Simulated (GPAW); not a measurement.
Crystal: TbSI.

```
Tb I S
1.0
     4.55503    0.00000    0.00000
    -2.27752    3.94477    0.00000
     0.00000    0.00000    5.11597
Tb I S
1 1 1
Direct
  0.00000 0.00000 0.00000
  0.66667 0.33333 0.50000
  0.33333 0.66667 0.00000
```

The cell comes from a database or a generator and needn't be the stable form of this composition.

```yaml
Program: GPAW 26.7.0
Task: single point
Functional: PBE
Potentials_or_basis: GPAW PAW data sets (gpaw-data 1.2.1)
Cutoff: 800 eV
Basis: pw
k_mesh: 7 × 7 × 5
Occupations: fermi-dirac, width 0.05 eV
Spin: collinear spin, ferromagnetic start
Starting_moments: "[6.0, 0.0, 0.0] μB"
```

On this cell: pressure 0.4 GPa; largest force under 0.003 eV/Å; net moment 6.00 μB per cell; site moments Tb +5.74; I +0.03; S +0.05 μB; band gap on the k mesh 0.06 eV, indirect (least direct gap 0.06 eV).

The same run follows on a disturbed copy (atoms moved at random, drawn with an rms of 0.05 Å):

```xyz
3
Lattice="4.5550 0.0000 0.0000 -2.2775 3.9448 0.0000 0.0000 0.0000 5.1160" Properties=species:S:1:pos:R:3 pbc="T T T"
Tb   -0.0161   -0.0170    0.0533
I     2.2432    1.3407    2.5780
S    -0.0173    2.6516   -0.0203
```

Task: What changes?

Result: The energy moves by +1.3 meV/atom; pressure 0.4 GPa; largest force 0.252 eV/Å; net moment 6.00 μB per cell; site moments Tb +5.74; I +0.03; S +0.05 μB; band gap on the k mesh 0.07 eV, indirect (least direct gap 0.07 eV).

Forces in eV/Å, atoms in the order of the input:
```
Tb  -0.001  0.234  0.095
I    0.019  0.012 -0.133
S   -0.018 -0.245  0.038
```

Stress tensor (GPa, compression positive):
```
 1.31 -0.10  0.00
-0.10  0.04  0.03
 0.00  0.03 -0.07
```

Caveats: one-centre terms of the f shell are cut off; the magnetic or orbital state may not be the lowest; spin-orbit coupling is left out, which moves the levels of the heavy elements; an odd mesh through Γ misses points on the zone boundary, where band edges often lie; without U or exact exchange the f levels are misplaced, which can close gaps and shift moments and volumes.

Run times: of two timed runs behind this (PBE single point; inputs of 3 atoms), the shorter took 4 min of wall time and the longer 18 min, on one thread of AMD EPYC 7B13 (Zen 3). The hosts were shared with other jobs.
